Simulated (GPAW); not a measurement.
Runs of GPAW 26.7.0 on MnI2. The structure is trigonal, space group P-3m1 (No. 164). The conventional cell has a = 4.160 Å, b = 4.160 Å, c = 6.820 Å, α = 90.00°, β = 90.00°, γ = 120.00°. I (site symmetry 3m) has 3 Mn at 2.95 Å as nearest neighbours. Mn (site symmetry -3m) has 6 I at 2.95 Å as nearest neighbours. 

```tsv
task	level	potentials or basis	U	cutoff (eV)	smearing	response ecut	maxiter	response k mesh	response bands	kernels	gap on the mesh (eV)	pressure (GPa)	moment (μB)	largest force (eV/Å)
dielectric tensor	LDA	the program's PAW data sets (release 1.2.1) made for this functional, pw	-	450	fermi-dirac 0.001 eV	80 eV	150	12 × 12 × 6	45	["RPA"]	0.89	-	5.00	-
single point	LDA	the program's PAW data sets (release 1.2.1) made for this functional, pw	-	450	fermi-dirac 0.05 eV	-	120	-	-	-	0.89	-3.9	5.00	0.63
band structure	PBEsol+U	PAW data sets generated in the run's folder for this functional, pw	Mn d U = 8 eV	600	fermi-dirac 0.05 eV	-	150	-	-	-	3.02	(a)	5.00	0.09
band structure	PBEsol+U	PAW data sets generated in the run's folder for this functional, pw	Mn d U = 3 eV	600	fermi-dirac 0.05 eV	-	150	-	-	-	2.37	-1.2	5.00	0.33
band structure	PBEsol+U	PAW data sets generated in the run's folder for this functional, pw	Mn d U = 1 eV	600	fermi-dirac 0.05 eV	-	150	-	-	-	1.59	-2.0	5.00	0.45
band structure	PBEsol+U	PAW data sets generated in the run's folder for this functional, pw	Mn d U = 6 eV	600	fermi-dirac 0.05 eV	-	150	-	-	-	2.95	-0.3	5.00	0.17
band structure	PBEsol+U	PAW data sets generated in the run's folder for this functional, pw	Mn d U = 4 eV	600	fermi-dirac 0.05 eV	-	150	-	-	-	2.69	-0.9	5.00	0.27
band structure	PBEsol+U	PAW data sets generated in the run's folder for this functional, pw	Mn d U = 2 eV	600	fermi-dirac 0.05 eV	-	150	-	-	-	(b)	-1.6	5.00	0.39
band structure	PBEsol	PAW data sets generated in the run's folder for this functional, pw	-	600	fermi-dirac 0.05 eV	-	150	-	-	-	1.12	-2.4	5.00	(c)
```

Alike in all rows: spin collinear, ferromagnetic start; cell as given; k mesh 6 × 6 × 3.

Question: Fill in the values left out.

Answer: (a) 0.1; (b) 2.01; (c) 0.52.

Caveats: spin-orbit coupling is left out, which moves the levels of the heavy elements; the cell's inner coordinates are idealised or old, which leaves forces on the atoms; this functional lacks dispersion, which binds the layers, so the pressure and a relaxed spacing across them are unreliable (some runs); the long-wavelength limit can be off by several per cent where d states take part (some runs); the cutoff is short for stress and forces, so pressures can be off by a GPa or more (some runs); an odd mesh through Γ misses points on the zone boundary, where band edges often lie (some runs).

A k mesh can miss the band edges, and the runs leave out spin-orbit coupling on I.

Time and hardware: 9 timed runs behind this (inputs of 3 atoms) took 64 s to 14 min of wall time each (median 3.9 min), on one thread of various Arm Neoverse processors. Of these: LDA single point, 64 s; PBEsol band structure, 3.9 min; PBEsol+U band structure (6 runs), 3.9 to 4 min each. This isn't a like-for-like benchmark. The hosts were shared with other jobs.
